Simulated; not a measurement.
The elements of this relaxed crystal are hidden behind letters.

```
lattice vectors (Å)
   4.1985    0.0000    0.0000
  -2.0993    3.6360    0.0000
   0.0000    0.0000    7.3848
fractional positions
X 0.3333 0.6667 0.2500
X 0.6667 0.3333 0.7500
Z 0.0000 0.0000 0.2500
Z 0.0000 0.0000 0.7500
Z 0.3333 0.6667 0.5785
Z 0.6667 0.3333 0.0785
Z 0.3333 0.6667 0.9215
Z 0.6667 0.3333 0.4215
```

The calculation used an electronic-structure code, DFT PBE, scalar-relativistic, plane waves, PAW. Cutoff 420 eV, Γ-centred 6×6×4 mesh (8-atom cell), Gaussian smearing of 0.02 eV, no spin polarisation.

```
Space group                              : P6_3/mmc (No. 194)
Conventional cell                        : a = 4.199 Å, c = 7.385 Å
Volume per atom                          : 14.09 Å³
Density                                  : 5.77 g/cm³
Energy over the elements                 : −4.119 eV/atom
Gap on the 6×6×4 mesh of the 8-atom cell : 5.81 eV
```

Energies are uncorrected and count from the elements' standard states at the same level.

Task: X is a lanthanide and Z is a p-block element of period 2. Which elements are they?

Result: X = La, Z = F, so the formula is LaF3, here in the anti-Na3As type. Density times volume gives a mean mass of 5.77 × 14.09/1.6605 = 49.0 u per atom, and this set has 49.0 u. Among the elements that the hints allow, noble gases aside, only these give it. Around La lie 5 F at 2.42–2.43 Å and 6 F at 2.74 Å; around F on a site of symmetry -6m2 lie 3 La at 2.42 Å and 6 F at 2.74 Å; around F on a site of symmetry 3m lie 1 La at 2.43 Å, 1 F at 2.53 Å, 6 F at 2.69–2.74 Å and 3 La at 2.74 Å.

Kohn–Sham gaps at this level usually fall short of measured ones. A later test with randomly moved atoms came back to the same energy, though modes that don't fit the test's cell weren't probed.

Wall times with 8 atoms in the input, where recorded: PBE single point, 3.7 s; PBE cell relaxation (2 runs), 8.6 to 31 s each. They ran on one thread of Intel Xeon 6975P-C (Granite Rapids). Launch command: `dft run input.yaml --threads 1 --pin off --max-ram 2560MiB --backend cpu --events-out ev --progress --plain --runs-dir out`. The times give a sense of scale, and aren't a controlled comparison. The hosts were shared with other jobs. The program was a development build.
